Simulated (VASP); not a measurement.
Input of a VASP 6.6.1 run:

Contents of INCAR:

```
ALGO     = Fast           # electronic algorithm
CSHIFT   = 0.1          
EDIFF    = 1E-6           # SCF threshold, eV
ENCUT    = 900            # plane-wave cutoff, eV
GGA      = PS             # functional
ISIF     = 2              # what is computed and relaxed
ISMEAR   = -1             # smearing method
IVDW     = 11             # dispersion correction
LASPH    = T              # aspherical terms in the spheres
LCHARG   = F              # write CHGCAR
LOPTICS  = T              # frequency-dependent dielectric function
LREAL    = F              # projectors in reciprocal space
LWAVE    = F              # write WAVECAR
NBANDS   = 53             # bands
NEDOS    = 2000           # points of the DOS
NELM     = 100            # most SCF steps
PREC     = Accurate       # precision mode
SIGMA    = 0.05           # smearing width, eV
```

File CsH.cif:

```cif
data_CsH
_cell_length_a 3.81840854
_cell_length_b 3.81840854
_cell_length_c 3.81840854
_cell_angle_alpha 90.00000000
_cell_angle_beta 90.00000000
_cell_angle_gamma 90.00000000
_space_group_name_H-M_alt 'Pm-3m'
_space_group_name_Hall '-P 4 2 3'
_space_group_IT_number 221
loop_
_space_group_symop_operation_xyz
'x,y,z'
'-x,-y,-z'
'-y,x,z'
'y,-x,-z'
'-x,-y,z'
'x,y,-z'
'y,-x,z'
'-y,x,-z'
'x,-y,-z'
'-x,y,z'
'-y,-x,-z'
'y,x,z'
'-x,y,-z'
'x,-y,z'
'y,x,-z'
'-y,-x,z'
'z,x,y'
'-z,-x,-y'
'z,-y,x'
'-z,y,-x'
'z,-x,-y'
'-z,x,y'
'z,y,-x'
'-z,-y,x'
'-z,x,-y'
'z,-x,y'
'-z,-y,-x'
'z,y,x'
'-z,-x,y'
'z,x,-y'
'-z,y,x'
'z,-y,-x'
'y,z,x'
'-y,-z,-x'
'x,z,-y'
'-x,-z,y'
'-y,z,-x'
'y,-z,x'
'-x,z,y'
'x,-z,-y'
'-y,-z,x'
'y,z,-x'
'-x,-z,-y'
'x,z,y'
'y,-z,-x'
'-y,z,x'
'x,-z,y'
'-x,z,-y'
loop_
_atom_site_label
_atom_site_type_symbol
_atom_site_symmetry_multiplicity
_atom_site_Wyckoff_symbol
_atom_site_fract_x
_atom_site_fract_y
_atom_site_fract_z
_atom_site_occupancy
Cs1 Cs 1 a 0.0000000000 0.0000000000 0.0000000000 1
H1 H 1 b 0.5000000000 0.5000000000 0.5000000000 1
```

The input KPOINTS:

```
k-points
0
Gamma
  7 7 7
```

The input POSCAR:

```
Cs H 
 1.0000000000000000
     3.8184085400000001    0.0000000000000000    0.0000000000000000
     0.0000000000000000    3.8184085400000001    0.0000000000000000
     0.0000000000000000    0.0000000000000000    3.8184085400000001
 Cs  H  
   1   1
Cartesian
  0.0000000000000000  0.0000000000000000  0.0000000000000000
  1.9092042700000000  1.9092042700000000  1.9092042700000000
```

Potentials or basis: VASP PAW PBE potentials, release 64 (Cs_sv, H_h).

Launch:

```bash
$ ase convert -i cif -o vasp CsH.cif POSCAR
$ cat potpaw_PBE.64/Cs_sv/POTCAR potpaw_PBE.64/H_h/POTCAR > POTCAR
$ mpirun -np 1 vasp_std > vasp.out
```

Task: What does it give for the dispersion energy per atom?

Result: -0.094 eV.

Task: What does it give for the pressure?

Result: -1.1 GPa.

Dielectric function (mean over the directions given):
```tsv
energy (eV)	real part	imaginary part
0.25	3.97	0.01
0.92	4.06	0.02
1.60	4.31	0.05
2.27	4.89	0.15
2.94	6.22	2.65
3.61	4.50	2.18
4.28	2.31	4.86
4.95	0.40	4.09
5.63	0.75	2.16
6.30	2.61	2.48
7.05	1.25	2.01
7.73	0.95	1.50
8.40	1.18	0.70
9.07	1.86	0.54
9.74	2.31	0.51
10.41	3.31	0.77
11.08	4.95	2.63
11.76	2.97	3.35
12.43	0.31	4.82
13.10	0.13	2.27
13.86	0.61	2.50
14.53	0.35	2.22
15.20	0.69	2.18
15.87	-1.18	2.87
16.54	-1.46	1.42
17.21	-0.65	0.50
17.89	-0.40	0.26
18.56	-0.05	0.46
19.23	0.08	0.41
19.99	0.20	0.32
```

Caveat: spectra need much finer meshes, so this one isn't converged; independent-particle spectra lack excitons; the PAW data sets were made with another functional, which shifts forces and pressure a little.

Cost: the VASP run behind this (2 atoms in its input) needed 50 s (wall time) on one MPI rank of Intel Xeon 6975P-C (Granite Rapids). The host was shared with other jobs.
